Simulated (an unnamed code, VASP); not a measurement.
## LuH2: VASP beside the unnamed code

```
Lu H
1.0
     0.00000    2.49460    2.49460
     2.49460    0.00000    2.49460
     2.49460    2.49460    0.00000
Lu H
1 2
Cartesian
  0.0000 0.0000 0.0000
  1.2473 1.2473 1.2473
  3.7419 3.7419 3.7419
```

Alike in both runs: task electric field gradients; functional PBE; k mesh 6 × 6 × 6; occupations fermi-dirac, width 0.05 eV; no spin polarisation.

|  | VASP | unnamed code |
| --- | --- | --- |
| version | VASP 6.6.1 | unnamed code |
| potentials or method | VASP PAW PBE potentials, release 64 (Lu, H) | PAW with the unnamed code's default frozen-core files, scalar-relativistic |
| plane-wave cutoff (eV) | 520 | 420 |
| valence electrons in the cell | 27 | 27 |

```tsv
	VASP	unnamed code	unnamed code less VASP
pressure (GPa)	2.1	1.7	-0.31
Vzz of the field gradient on the site that differs most (V/Å²)	0.0	0.0	0.00
```

The functional is the same, so the differences come from potentials, cutoffs and numerics. The unnamed code warned: «gradients_without_spin_orbit».

Caveats: the k mesh is coarse (spacing up to 0.36 Å⁻¹), so the values aren't converged. Spin-orbit coupling is left out, which matters for the levels of Lu.

Time and hardware:

- unnamed code: 2.5 s of wall time on 1 thread of an Arm Neoverse V2, started by `dft run input.yaml --threads 1 --pin off --max-ram 4096MiB --backend cpu --events-out ev --progress --plain --runs-dir out`.

Each time is that of a single run on a shared host, so it is rough. A run may also have computed things that aren't shown. The unnamed code was a development build. These times show the scale of the cost.
